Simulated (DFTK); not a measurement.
# TiPt (Pm-3m) in DFTK: reference runs

Reference runs on TiPt: the cell as given.

All numbers are computed with DFTK 0.8.2; they aren't measurements. Logs are shortened: lines on timing, memory, paths and dates and some standing lists are left out, and cuts for length are marked.

### 1 Starting point

It takes space group Pm-3m (No. 221, cubic). The conventional cell has a = 3.192 Å, b = 3.192 Å, c = 3.192 Å, α = 90.00°, β = 90.00°, γ = 90.00°. Around Pt (site symmetry m-3m) lie 8 Ti at 2.76 Å. Around Ti (site symmetry m-3m) lie 8 Pt at 2.76 Å.

### 2 Single point, PBEsol

File run.jl:

```julia
using DFTK
using PseudoPotentialData
using Unitful, UnitfulAtomic
using LinearAlgebra, Printf
include("save.jl")
disable_threading()

# lattice vectors are the columns
lattice = austrip(1u"Å") * [         3.192            0.0            0.0;
                      0.0          3.192            0.0;
                      0.0            0.0          3.192]
symbols   = [:Pt, :Ti]
positions = [[0.0, 0.0, 0.0],
             [0.5, 0.5, 0.5]]
pseudopotentials = PseudoFamily("dojo.nc.sr.pbesol.v0_4_1.standard.upf")
elements = Dict(s => ElementPsp(s, pseudopotentials) for s in unique(symbols))
atoms    = [elements[s] for s in symbols]

build_model(lattice, positions; symmetries=true) =
    model_DFT(lattice, atoms, positions;
              functionals=PBEsol(),
              temperature=austrip(0.05u"eV"),
              smearing=Smearing.FermiDirac(),
              symmetries)
Ecut  = 42.0  # hartree
kgrid = [8, 8, 8]
tol   = 1e-6
to_GPa = ustrip(uconvert(u"GPa", 1u"hartree/bohr^3"))

model = build_model(lattice, positions)
basis = PlaneWaveBasis(model; Ecut, kgrid)
display(basis)
scfres = self_consistent_field(basis;
                               tol,
                               nbandsalg=AdaptiveBands(model; n_bands_converge=20))
display(scfres.energies)
@printf "Fermi level: %.6f eV\n" ustrip(auconvert(u"eV", something(scfres.εF, NaN)))
forces = compute_forces_cart(scfres)
println("Forces (eV/Å)")
for (s, f) in zip(symbols, forces)
    @printf "%-3s %12.6f %12.6f %12.6f\n" s ustrip.(auconvert.(u"eV/Å", f))...
end
stress = compute_stresses_cart(scfres)
println("Stress (GPa)")
display(round.(stress * to_GPa; digits=4))
println("Levels at the first k-point (eV): ", round.(ustrip.(auconvert.(u"eV", scfres.eigenvalues[1][1:scfres.n_bands_converge])); digits=4))
save_scf!(scfres; forces, stress)
```

Potentials or basis: dojo.nc.sr.pbesol.v0_4_1.standard.upf (PBEsol).

Launch:

```
julia --threads=1 run.jl  # save.jl only writes the numbers to a file and isn't shown; printed stress counts tension as positive; times include loading and compiling
```

Log:

```text
PlaneWaveBasis discretization:

    Ecut                 : 42.0 Ha
    fft_size             : (40, 40, 40), 64000 total points
    kgrid                : MonkhorstPack([8, 8, 8])
    num.   red. kpoints  : 512
    num. irred. kpoints  : 35

    Discretized Model(gga_x_pbe_sol+gga_c_pbe_sol, 3D):
        lattice (in Bohr)    : [6.03201   , 0         , 0         ]
                               [0         , 6.03201   , 0         ]
                               [0         , 0         , 6.03201   ]
        unit cell volume     : 219.48 Bohr³

        atoms                : PtTi
        pseudopot. family    : PseudoFamily("dojo.nc.sr.pbesol.v0_4_1.standard.upf")

        num. electrons       : 30
        spin polarization    : none
        temperature          : 0.0018375 Ha
        smearing             : DFTK.Smearing.FermiDirac()

        terms                : Kinetic()
                               AtomicLocal()
                               AtomicNonlocal()
                               Ewald(nothing)
                               PspCorrection()
                               Hartree()
                               Xc(gga_x_pbe_sol, gga_c_pbe_sol)
                               Entropy()
n     Energy            log10(ΔE)   log10(Δρ)   Diag   Δtime
---   ---------------   ---------   ---------   ----   ------
  1   -189.7096628497                   -0.52    6.2    6.04s
  2   -189.9026277000       -0.71       -0.99    1.8    2.72s
  3   -189.9109140718       -2.08       -1.35    2.7    2.97s
  4   -189.9131700413       -2.65       -1.64    1.9    2.40s
  5   -189.9135901742       -3.38       -2.02    1.4    1.71s
  6   -189.9136416638       -4.29       -2.68    2.3    2.48s
  7   -189.9136448974       -5.49       -3.01    2.7    2.74s
  8   -189.9136453437       -6.35       -3.65    1.2    2.20s
  9   -189.9136453758       -7.49       -4.03    2.4    2.71s
 10   -189.9136453820       -8.21       -4.70    1.7    2.35s
 11   -189.9136453824       -9.34       -5.33    2.6    2.81s
 12   -189.9136453824      -10.95       -5.74    2.2    2.72s
 13   -189.9136453824      -11.26       -6.11    1.7    2.45s
Energy breakdown (in Ha):
    Kinetic             60.4556573
    AtomicLocal         -126.7158274
    AtomicNonlocal      8.4519326
    Ewald               -138.7839815
    PspCorrection       5.6465222
    Hartree             33.2826302
    Xc                  -32.2495677
    Entropy             -0.0010110

    total               -189.913645382434
Fermi level: 13.170676 eV
Forces (eV/Å)
Pt     -0.000000    -0.000000    -0.000000
Ti     -0.000000    -0.000000     0.000000
Stress (GPa)
3×3 StaticArraysCore.SMatrix{3, 3, Float64, 9} with indices SOneTo(3)×SOneTo(3):
  8.9181  -0.0     0.0
 -0.0      8.9181  0.0
  0.0      0.0     8.9181
Levels at the first k-point (eV): [-85.7614, -44.2244, -39.8374, -39.8374, -39.8374, -20.4894, -20.4894, -20.4894, 4.532, 7.6231, 7.6231, 10.2257, 10.2257, 10.2257, 13.8118, 13.8118, 15.3978, 15.3978, 15.3978, 20.5644]
```

It took 72 s on 1 thread of AMD EPYC 9R45 (Zen 5), shared host; peak memory 1.8 GiB.

Results:

- Free energy: -5167.8136 eV
- Pressure: -8.9 GPa
- Band gap on the k mesh: none (metal or under the smearing width)

Levels at points of the mesh, in eV from the Fermi level:
| k point | band 11 | band 12 | band 13 | band 14 | band 15 | band 16 | band 17 | band 18 | band 19 | band 20 |
| --- | --- | --- | --- | --- | --- | --- | --- | --- | --- | --- |
| (0.00, 0.00, 0.00) | -5.55 | -2.94 | -2.94 | -2.94 | 0.64 | 0.64 | 2.23 | 2.23 | 2.23 | 7.39 |
| (-0.50, 0.00, 0.00) | -3.82 | -3.35 | -3.35 | -2.40 | -1.00 | -0.72 | 0.18 | 0.18 | 1.37 | 2.69 |
| (-0.50, -0.50, 0.00) | -4.13 | -4.13 | -1.46 | -0.86 | 0.01 | 0.01 | 1.03 | 2.15 | 2.45 | 2.45 |
| (-0.50, -0.50, -0.50) | -4.68 | -1.93 | -1.93 | -1.93 | -1.40 | -1.40 | 2.21 | 2.21 | 3.81 | 8.16 |
